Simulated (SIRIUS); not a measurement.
Crystal: LiO.

```xyz
2
Lattice="2.6716 0.0000 0.0000 0.0000 2.6716 0.0000 0.0000 0.0000 2.1319" Properties=species:S:1:pos:R:3 pbc="T T T"
O     1.3358    1.3358    1.0659
Li    0.0000    0.0000    0.0000
```

The cell comes from a database or a generator and needn't be the stable form of this composition.

```yaml
Program: SIRIUS 7.12.0
Task: single point
Functional: PBEsol
Potentials_or_basis: all-electron FP-LAPW
Cutoff: 294 eV
Basis: apw+lo standard
k_mesh: 10 × 10 × 12
Occupations: fermi-dirac, width 0.05 eV
Spin: no spin polarisation
```

On this cell: largest force under 0.003 eV/Å; band gap on the k mesh none (metal or under the smearing width).

The same run follows on a disturbed copy (atoms moved at random):

```
O Li
1.0
     2.67161    0.00000    0.00000
     0.00000    2.67161    0.00000
     0.00000    0.00000    2.13188
O Li
1 1
Direct
  0.50258 0.48700 0.49423
  0.01446 0.01639 0.98202
```

Question: What changes?

Answer: The energy (extrapolated to zero smearing) moves by +2.7 meV/atom; largest force 0.125 eV/Å; band gap on the k mesh none (metal or under the smearing width).

Forces in eV/Å, atoms in the order of the input:
```
O    0.048  0.112 -0.026
Li  -0.047 -0.109  0.026
```

Caveats: an odd number of electrons without spin polarisation forces a metal; a magnetic or distorted state may lie lower.

Of two timed runs behind this (PBEsol single point; inputs of 2 atoms), the shorter needed 83 s of wall time and the longer 5.3 min, on one thread of Arm Neoverse V1. The hosts were shared with other jobs.
